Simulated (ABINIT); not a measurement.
# CdO (P6_3mc) in ABINIT: reference runs

How does CdO come out in PBE? The cell is run as given.

Program: ABINIT 10.8.3 (patched build). These are calculated values, not measurements. Logs are shortened: lines on timing, memory, paths and dates and some standing lists are left out, and cuts for length are marked. The log counts tension as positive stress, the text compression.

## (1) The crystal as given

The structure is hexagonal, space group P6_3mc (No. 186). The conventional cell has a = 3.644 Å, b = 3.644 Å, c = 5.728 Å, α = 90.00°, β = 90.00°, γ = 120.00°. Around Cd (site symmetry 3m) lie 4 O at 2.20 to 2.22 Å. O (site symmetry 3m) has 4 Cd at 2.20 to 2.22 Å as nearest neighbours.

Measurements of this composition are mostly on another form, of space group No. 225.

## (2) Single point, PBE

Contents of run.abi:

```
# Pseudopotentials
pp_dirpath "./"
pseudos "Cd.GGA_PBE-JTH.xml, O.GGA_PBE-JTH.xml"

# Structure
acell 3*1.0
rprim
     6.8859628442     0.0000000000     0.0000000000
    -3.4429814222     5.9634187527     0.0000000000
     0.0000000000     0.0000000000    10.8252849744
ntypat 2
znucl 48 8
natom 4
typat 1 1 2 2
xred
     0.3333333333     0.6666666667     0.9986615200
     0.6666666667     0.3333333333     0.4986615200
     0.3333333333     0.6666666667     0.3862384800
     0.6666666667     0.3333333333     0.8862384800

# Plane-wave basis
ecut 23.0
pawecutdg 45.0
pawxcdev 0

# k points
kptopt 1
ngkpt 8 8 5
nshiftk 1
shiftk 0.0 0.0 0.0

# Exchange and correlation
ixc 11

# Bands and occupations
nband 22
occopt 3
tsmear 0.05 eV

# SCF cycle
nstep 100
tolvrs 1.0e-9

# Output
iomode 3
prtwf 0
prtden 0
prteig 0
prtebands 0
```

Potentials or basis: JTH PAW PBE v2.0.

Started as:

```sh
mpirun --bind-to none -np 4 abinit run.abi > log 2>&1
```

run.abo:

```text
.Version 10.8.3 of ABINIT
 Symmetries : space group P6_3 m c (#186); Bravais hP (primitive hexag.)
================================================================================
 Values of the parameters that define the memory need of the present run
     intxc =       0    ionmov =       0      iscf =      17    lmnmax =      18
     lnmax =       6     mgfft =      48  mpssoang =       3    mqgrid =    3269
     natom =       4  nloc_mem =       2    nspden =       1   nspinor =       1
    nsppol =       1      nsym =      12    n1xccc =       1    ntypat =       2
    occopt =       3   xclevel =       2
       mpw =        2370          nfft =       43200          nkpt =          30
Pmy_natom=         1
 PAW method is used; the additional fine FFT grid is defined by:
   mgfftf=        72    nfftf =    145800
================================================================================
================================================================================

--------------------------------------------------------------------------------
------------- Echo of variables that govern the present computation ------------
--------------------------------------------------------------------------------
 -outvars: echo values of preprocessed input variables --------
            acell      1.0000000000E+00  1.0000000000E+00  1.0000000000E+00 Bohr
              amu      1.12411000E+02  1.59994000E+01
             ecut      2.30000000E+01 Hartree
              ixc          11
         kptrlatt        8    0    0      0    8    0      0    0    5
          kptrlen      5.41264249E+01
            natom           4
            nband          22
            ngfft          30      30      48
          ngfftdg          45      45      72
             nkpt          30
            nstep         100
             nsym          12
           ntypat           2
           occopt           3
        pawecutdg      4.50000000E+01 Hartree
         pawxcdev           0
           prtden           0
        prtebands           0
           prteig           0
            prtwf           0
            rprim      6.8859628442E+00  0.0000000000E+00  0.0000000000E+00
                      -3.4429814222E+00  5.9634187527E+00  0.0000000000E+00
                       0.0000000000E+00  0.0000000000E+00  1.0825284974E+01
          spgroup         186
           tolvrs      1.00000000E-09
           tsmear      1.83746611E-03 Hartree
            typat      1  1  2  2
           useylm           1
           xangst     -3.5278798933E-11  2.1038035339E+00  5.7208266313E+00
                       1.8219473049E+00  1.0519017670E+00  2.8565795783E+00
                      -3.5278798933E-11  2.1038035339E+00  2.2125648562E+00
                       1.8219473049E+00  1.0519017670E+00  5.0768119093E+00
            xcart     -6.6667268035E-11  3.9756125018E+00  1.0810795547E+01
                       3.4429814221E+00  1.9878062509E+00  5.3981530598E+00
                      -6.6667268035E-11  3.9756125018E+00  4.1811416141E+00
                       3.4429814221E+00  1.9878062509E+00  9.5937841013E+00
             xred      3.3333333333E-01  6.6666666667E-01  9.9866152000E-01
                       6.6666666667E-01  3.3333333333E-01  4.9866152000E-01
                       3.3333333333E-01  6.6666666667E-01  3.8623848000E-01
                       6.6666666667E-01  3.3333333333E-01  8.8623848000E-01
            znucl       48.00000    8.00000

================================================================================

 chkinp: Checking input parameters for consistency.

================================================================================
== DATASET  1 ==================================================================

--- !DatasetInfo
iteration_state: {dtset: 1, }
dimensions: {natom: 4, nkpt: 30, mband: 22, nsppol: 1, nspinor: 1, nspden: 1, mpw: 2370, }
cutoff_energies: {ecut:  23.0, pawecutdg:  45.0, }
electrons: {nelect:   3.60000000E+01, charge:   0.00000000E+00, occopt:   3.00000000E+00, tsmear:   1.83746611E-03, }
meta: {optdriver: 0, ionmov: 0, optcell: 0, iscf: 17, paral_kgb: 0, }
...

 Exchange-correlation functional for the present dataset will be:
  GGA: Perdew-Burke-Ernzerhof functional - ixc=11
  J.P.Perdew, K.Burke, M.Ernzerhof, PRL 77, 3865 (1996)

 Real(R)+Recip(G) space primitive vectors, cartesian coordinates (Bohr,Bohr^-1):
 R(1)=  6.8859628  0.0000000  0.0000000  G(1)=  0.1452230  0.0838445  0.0000000
 R(2)= -3.4429814  5.9634188  0.0000000  G(2)=  0.0000000  0.1676890  0.0000000
 R(3)=  0.0000000  0.0000000 10.8252850  G(3)=  0.0000000  0.0000000  0.0923763
 Unit cell volume ucvol=  4.4452820E+02 bohr^3
 Angles (23,13,12)=  9.00000000E+01  9.00000000E+01  1.20000000E+02 degrees

 Coarse grid specifications (used for wave-functions):

 getcut: wavevector=  0.0000  0.0000  0.0000  ngfft=  30  30  48
         ecut(hartree)=     23.000   => boxcut(ratio)=   2.01952

 Fine grid specifications (used for densities):

 getcut: wavevector=  0.0000  0.0000  0.0000  ngfft=  45  45  72
         ecut(hartree)=     45.000   => boxcut(ratio)=   2.11600

--- Pseudopotential description ------------------------------------------------
- pspini: atom type   1  psp file is ./Cd.GGA_PBE-JTH.xml
 Pseudopotential format is: paw10
 basis_size (lnmax)=  6 (lmn_size= 18), orbitals=   0   0   1   1   2   2
 Spheres core radius: rc_sph= 2.50233826
 Shapefunction is BESSEL type: shapef(r,l)=aa(1,l)*jl(q(1,l)*r)+aa(2,l)*jl(q(2,l)*r)
 Radius for shape functions =  2.31074885
 Compensation charge density is not taken into account in XC energy/potential
[... 43 lines left out ...]

 Cartesian components of stress tensor (hartree/bohr^3)
  sigma(1 1)= -8.05708909E-05  sigma(3 2)=  0.00000000E+00
  sigma(2 2)= -8.05708913E-05  sigma(3 1)=  0.00000000E+00
  sigma(3 3)= -7.96191383E-05  sigma(2 1)=  1.84550394E-13

--- !ResultsGS
iteration_state: {dtset: 1, }
comment   : Summary of ground state results
lattice_vectors:
- [  6.8859628,   0.0000000,   0.0000000, ]
- [ -3.4429814,   5.9634188,   0.0000000, ]
- [  0.0000000,   0.0000000,  10.8252850, ]
lattice_lengths: [   6.88596,    6.88596,   10.82528, ]
lattice_angles: [ 90.000,  90.000, 120.000, ] # degrees, (23, 13, 12)
lattice_volume:   4.4452820E+02
convergence: {deltae: -3.516E-10, res2:  2.045E-10, residm:  1.712E-06, diffor: null, }
etotal    :  -1.27396524E+02
entropy   :   0.00000000E+00
fermie    :   1.30921424E-01
cartesian_stress_tensor: # hartree/bohr^3
- [ -8.05708909E-05,   1.84550394E-13,   0.00000000E+00, ]
- [  1.84550394E-13,  -8.05708913E-05,   0.00000000E+00, ]
- [  0.00000000E+00,   0.00000000E+00,  -7.96191383E-05, ]
pressure_GPa:   2.3611E+00
xred      :
- [  3.3333E-01,   6.6667E-01,   9.9866E-01, Cd]
- [  6.6667E-01,   3.3333E-01,   4.9866E-01, Cd]
- [  3.3333E-01,   6.6667E-01,   3.8624E-01,  O]
- [  6.6667E-01,   3.3333E-01,   8.8624E-01,  O]
cartesian_forces: # hartree/bohr
- [ -1.95516973E-28,  -4.28950753E-28,  -2.17919688E-04, ]
- [ -1.95516973E-28,  -4.28950753E-28,  -2.17919688E-04, ]
- [ -3.91033946E-29,   5.64408885E-28,   2.17919688E-04, ]
- [  4.30137341E-28,   2.93492620E-28,   2.17919688E-04, ]
force_length_stats: {min:   2.17919688E-04, max:   2.17919688E-04, mean:   2.17919688E-04, }
...

 Integrated electronic density in atomic spheres:
 ------------------------------------------------
 Atom  Sphere_radius  Integrated_density
    1        2.50234         10.46158818
    2        2.50234         10.46158818
    3        1.41465          4.48463405
    4        1.41465          4.48463405

================================================================================

 ----iterations are completed or convergence reached----

 Mean square residual over all n,k,spin=   52.380E-10; max=  17.120E-07
 reduced coordinates (array xred) for    4 atoms
       0.333333333333      0.666666666667      0.998661520000
       0.666666666667      0.333333333333      0.498661520000
       0.333333333333      0.666666666667      0.386238480000
       0.666666666667      0.333333333333      0.886238480000
 rms dE/dt=  1.3980E-03; max dE/dt=  1.8128E-03; dE/dt below (all hartree)
    1       0.000000000000      0.000000000000      0.001812781948
    2       0.000000000000      0.000000000000      0.001812781948
    3      -0.000000000000     -0.000000000000     -0.002905303491
    4      -0.000000000000     -0.000000000000     -0.002905303491

 cartesian coordinates (angstrom) at end:
    1     -0.00000000003528     2.10380353390638     5.72082663130574
    2      1.82194730488405     1.05190176695319     2.85657957825731
    3     -0.00000000003528     2.10380353390638     2.21256485622781
    4      1.82194730488405     1.05190176695319     5.07681190927625

 cartesian forces (hartree/bohr) at end:
    1     -0.00000000000000    -0.00000000000000    -0.00021791968756
    2     -0.00000000000000    -0.00000000000000    -0.00021791968756
    3     -0.00000000000000     0.00000000000000     0.00021791968756
    4      0.00000000000000     0.00000000000000     0.00021791968756
 frms,max,avg= 1.2581599E-04 2.1791969E-04   0.000E+00  0.000E+00  5.046E-05 h/b

 cartesian forces (eV/Angstrom) at end:
    1     -0.00000000000000    -0.00000000000000    -0.01120588088557
    2     -0.00000000000000    -0.00000000000000    -0.01120588088557
    3     -0.00000000000000     0.00000000000000     0.01120588088557
    4      0.00000000000000     0.00000000000000     0.01120588088557
 frms,max,avg= 6.4697183E-03 1.1205881E-02   0.000E+00  0.000E+00  2.595E-03 e/A
 length scales=  1.000000000000  1.000000000000  1.000000000000 bohr
              =  0.529177210544  0.529177210544  0.529177210544 angstroms
 Fermi (or HOMO) energy (hartree) =   0.13092   Average Vxc (hartree)=  -0.35384
 Eigenvalues (hartree) for nkpt=  30  k points:
 kpt#   1, nband= 22, wtk=  0.00313, kpt=  0.0000  0.0000  0.0000 (reduced coord)
  -0.49087   -0.48009   -0.12820   -0.12820   -0.12505   -0.12238   -0.12238   -0.10087
  -0.10087   -0.09165   -0.09165   -0.08560   -0.01631    0.10469    0.10469    0.11975
   0.12478    0.12816    0.12816    0.27567    0.37315    0.55692
      occupation numbers for kpt#   1
   2.00000    2.00000    2.00000    2.00000    2.00000    2.00000    2.00000    2.00000
   2.00000    2.00000    2.00000    2.00000    2.00000    2.00000    2.00000    1.99543
   1.93164    1.63533    1.63533    0.00000    0.00000    0.00000
 prteigrs : prtvol=0 or 1, do not print more k-points.

--- !EnergyTerms
iteration_state     : {dtset: 1, }
comment             : Components of total free energy in Hartree
kinetic             :  4.08870751741950E+01
hartree             :  3.04093847693151E+01
xc                  : -1.22725814683381E+01
Ewald energy        : -9.76932184134867E+01
psp_core            :  4.92805694830502E+00
local_psp           : -9.78495628253800E+01
PAW spherical_terms :  4.19437105893443E+00
internal            : -1.27396474756455E+02
'-kT*entropy'       : -4.53286762529510E-05
total_energy        : -1.27396520085131E+02
total_energy_eV     : -3.46663591443039E+03
...

--- !EnergyTermsDC
iteration_state     : {dtset: 1, }
comment             : '"Double-counting" decomposition of free energy'
band_energy         : -3.26858911329617E+00
Ewald energy        : -9.76932184134867E+01
psp_core            :  4.92805694830502E+00
xc_dc               : -2.72820860681119E+01
PAW spherical_terms : -4.08064235528793E+00
internal            : -1.27396479001878E+02
'-kT*entropy'       : -4.53286762529510E-05
total_energy_dc     : -1.27396524330554E+02
total_energy_dc_eV  : -3.46663602995422E+03
...

--- !EnergyTermsWithPAWCore
iteration_state     : {dtset: 1, }
comment             : 'Components of total free energy, including PAW core contributions'
Total energy        : -1.13398735247618E+04
Total energy DC     : -1.13398735290072E+04
Total energy (eV)   : -3.08573678462866E+05
Total energy DC (eV): -3.08573678578390E+05
...

 Cartesian components of stress tensor (hartree/bohr^3)
  sigma(1 1)= -8.05708909E-05  sigma(3 2)=  0.00000000E+00
  sigma(2 2)= -8.05708913E-05  sigma(3 1)=  0.00000000E+00
  sigma(3 3)= -7.96191383E-05  sigma(2 1)=  1.84550394E-13

-Cartesian components of stress tensor (GPa)         [Pressure=  2.3611E+00 GPa]
- sigma(1 1)= -2.37047745E+00  sigma(3 2)=  0.00000000E+00
- sigma(2 2)= -2.37047746E+00  sigma(3 1)=  0.00000000E+00
- sigma(3 3)= -2.34247592E+00  sigma(2 1)=  5.42966006E-09

== END DATASET(S) ==============================================================
================================================================================

 -outvars: echo values of variables after computation  --------
            acell      1.0000000000E+00  1.0000000000E+00  1.0000000000E+00 Bohr
           etotal     -1.2739652433E+02
            fcart     -1.9551697301E-28 -4.2895075260E-28 -2.1791968756E-04
                      -1.9551697301E-28 -4.2895075260E-28 -2.1791968756E-04
                      -3.9103394603E-29  5.6440888499E-28  2.1791968756E-04
                       4.3013734063E-28  2.9349262020E-28  2.1791968756E-04
            rprim      6.8859628442E+00  0.0000000000E+00  0.0000000000E+00
                      -3.4429814222E+00  5.9634187527E+00  0.0000000000E+00
                       0.0000000000E+00  0.0000000000E+00  1.0825284974E+01
           strten     -8.0570890886E-05 -8.0570891281E-05 -7.9619138307E-05
                       0.0000000000E+00  0.0000000000E+00  1.8455039425E-13
           xangst     -3.5278798933E-11  2.1038035339E+00  5.7208266313E+00
                       1.8219473049E+00  1.0519017670E+00  2.8565795783E+00
                      -3.5278798933E-11  2.1038035339E+00  2.2125648562E+00
                       1.8219473049E+00  1.0519017670E+00  5.0768119093E+00
             xred      3.3333333333E-01  6.6666666667E-01  9.9866152000E-01
                       6.6666666667E-01  3.3333333333E-01  4.9866152000E-01
                       3.3333333333E-01  6.6666666667E-01  3.8623848000E-01
                       6.6666666667E-01  3.3333333333E-01  8.8623848000E-01
 Calculation completed.
```

Run time: 23 s. Hardware: 4 MPI ranks of Arm Neoverse V2, shared host; peak memory 0.48 GiB.

Results:

* Free energy: -3466.6360 eV
* Pressure: 2.4 GPa
* Largest force: 0.011 eV/Å
* Band gap on the k mesh: none (metal or under the smearing width)
* Valence electrons inside the program's atomic spheres: Cd 10.46; O 4.48

Forces in eV/Å, atoms in the order of the input:
```
Cd   0.000  0.000 -0.011
Cd   0.000  0.000 -0.011
O    0.000  0.000  0.011
O    0.000  0.000  0.011
```

[end of part 1 of 2]
